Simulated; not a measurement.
Crystal: TiSi.

```
CELL_PARAMETERS angstrom
3.79895 0.00000 0.00000
0.00000 1.80670 2.13948
0.00000 -1.80670 2.13948
ATOMIC_POSITIONS crystal
Ti 0.00000 0.04484 0.04484
Si 0.50000 0.55666 0.55666
```

The cell comes from a database or a generator and needn't be the stable form of this composition.

Base run:

| Item | Value |
| --- | --- |
| Program | unnamed code |
| Functional | PBEsol |
| Potentials or basis | built-in PAW |
| Cutoff | 420 eV (not typed: the program's choice for these potentials) |
| k mesh | 7 × 10 × 10 |
| Occupations | fermi-dirac, width 0.05 eV |
| Spin | no spin polarisation |
| Hubbard terms | Ti d U = 5 eV |

Its results: band gap on the k mesh none (metal or under the smearing width); pressure 4.9 GPa; largest force 0.075 eV/Å.

The run is repeated on the same cell with these changes: hubbard terms from Ti d U = 5 eV to Ti d U = 3 eV. What comes out?

Band gap on the k mesh none (metal or under the smearing width); pressure 0.0 GPa; largest force 0.052 eV/Å.

Caveats: U without spin polarisation on a metal has little footing; the PAW data sets come from PBE, with cores solved anew for the run's functional, which leaves a small shift of forces and pressure; the U is typed as a test and isn't derived for this compound.

Time and hardware: of two timed runs behind this (PBEsol+U band structure; inputs of 2 atoms), the shorter needed 5.8 s of wall time and the longer 6 s, on 2 threads of Arm Neoverse V2. Launch command: `dft run input.yaml --threads 2 --pin off --max-ram 5632MiB --backend cpu --events-out ev --progress --plain --runs-dir out`. The hosts were shared with other jobs. The program was a development build.
